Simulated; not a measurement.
Wanted: the native input for a run.

* Task: band structure
* Functional: rPW86-PBE
* Potentials or basis: built-in PAW
* Cutoff: 420 eV (not typed: the program's choice for these potentials)
* k mesh: 9 × 9 × 9
* Occupations: fermi-dirac, width 0.05 eV
* Spin: collinear spin, ferromagnetic start
* Starting moments: [7.0, 0.0] μB
* Path: [["G", "X", "W", "K", "G", "L", "U", "W", "L", "K"], ["U", "X"]]
* Points for each segment of the path: 14

The system is EuO.

```xyz
2
Lattice="0.0000 2.5720 2.5720 2.5720 0.0000 2.5720 2.5720 2.5720 0.0000" Properties=species:S:1:pos:R:3 pbc="T T T"
Eu    0.0000    0.0000    0.0000
O     2.5720    2.5720    2.5720
```

The input as run:

input.yaml

```yaml
crystal:
  lattice:
    - [0.0, 2.57195, 2.57195]
    - [2.57195, 0.0, 2.57195]
    - [2.57195, 2.57195, 0.0]
  atoms:
    - { symbol: Eu, position: [0.0, 0.0, 0.0], spin: 7.0 }
    - { symbol: O, position: [0.5, 0.5, 0.5] }
hamiltonian:
  xc: { exchange: rpw86, correlation: pbe }
  pseudopotentials: { kind: paw }
magnetization:
  spin_polarized: true
kpoints:
  mp_grid: { grid: [9, 9, 9] }
  band_path:
    path:
      - [[0.0, 0.0, 0.0], [0.5, 0.0, 0.5], [0.5, 0.25, 0.75], [0.375, 0.375, 0.75], [0.0, 0.0, 0.0], [0.5, 0.5, 0.5], [0.625, 0.25, 0.625], [0.5, 0.25, 0.75], [0.5, 0.5, 0.5], [0.375, 0.375, 0.75]]
      - [[0.625, 0.25, 0.625], [0.5, 0.0, 0.5]]
    npoints: 14
scf:
  occupations: { method: fermi_dirac, width: 0.05 }
  n_extra_bands: 6
output:
  forces: true
  stress: true
  eigenvalues: true
  fatbands: true
```

Potentials or basis: built-in PAW.

Launch:

```bash
$ dft run input.yaml --threads 2 --pin off --max-ram 5120MiB --backend cpu --events-out ev --progress --plain --runs-dir out
```

Results of the run:

- Pressure: -0.7 GPa
- Band gap on the k mesh: none (metal or under the smearing width)
- Net moment: 6.96 μB per cell
- Absolute moment: 7.09 μB per cell
- Site moments: Eu +6.60; O -0.05 μB

Caveat: the pressure holds a Pulay correction of +0.5 GPa for the finite cutoff; spin-orbit coupling is left out, which moves the levels of the heavy elements; a cell with one magnetic atom can't hold antiferromagnetic order, which such compounds often take; without U or exact exchange the f levels are misplaced, which can close gaps and shift moments and volumes; the PAW data sets come from PBE, with cores solved anew for the run's functional, which leaves a small shift of forces and pressure.

Run time: 4.2 s on 2 threads of Arm Neoverse V2, on a shared host, peak memory 0.36 GiB.
